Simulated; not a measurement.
# Calculated Cl-37 nuclear quadrupole resonance for BiCl₃

Cell: a COD entry, taken as it stands.

Space group Pna2_1 (No. 33); a = 7.6700, b = 6.2800, c = 9.1600 Å.

```csv
site,Wyckoff,site symmetry,x,y,z
Bi,4a,1,0.9534,0.9772,0.2500
Cl5,4a,1,0.0564,0.3489,0.2517
Cl9,4a,1,0.1747,0.8546,0.0649
Cl13,4a,1,0.1766,0.8545,0.4348
```

One atom of each set is listed.

Method: Kohn–Sham DFT, r2SCAN, plane waves and PAW, scalar-relativistic, 500 eV cutoff, Γ-centred 4×5×3 k-points, Fermi–Dirac smearing 0.01 eV.

Cl-37: I = 3/2, Q = -63.93 mb (year-2017 value). Static lattice, zero field.

**Question.** Predict the zero-field Cl-37 lines of each site.

**Answer.** For I = 3/2 there is one line, ν = (|C_Q|/2)(1 + η²/3)^½.

```json
{"site": "Cl5", "atoms": "4", "V_zz (10²¹ V/m²)": "17.96", "C_Q (MHz)": "-27.8", "η": "0.23", "line frequencies (MHz)": "14.0"}
{"site": "Cl9", "atoms": "4", "V_zz (10²¹ V/m²)": "14.56", "C_Q (MHz)": "-22.5", "η": "0.51", "line frequencies (MHz)": "11.7"}
{"site": "Cl13", "atoms": "4", "V_zz (10²¹ V/m²)": "14.56", "C_Q (MHz)": "-22.5", "η": "0.52", "line frequencies (MHz)": "11.8"}
```

**Question.** And for 35Cl (I = 3/2, Q = -81.12 mb) on Cl5?

**Answer.** C_Q scales with Q to -35.2 MHz, with lines at 17.8 MHz.

At Cl5, Cl9 and Cl13 V_zz points along its bond to Bi (within 3°) in each case.

The largest force is 0.5 eV/Å, so the atoms aren't at the calculated equilibrium and relaxing them would move these values. Without spin–orbit coupling the gradients at and beside Bi can be off by some per cent, at some sites by more.

Timing: the run behind this (16 atoms in its input) took 90 s of wall time on 4 threads of Arm Neoverse N1, with a peak memory of 2.2 GiB. Command: `dft run input.yaml --threads 4 --pin off --max-ram 8192MiB --backend cpu --events-out ev --progress --plain --runs-dir out`. The host was shared with other jobs. The program was a development build.
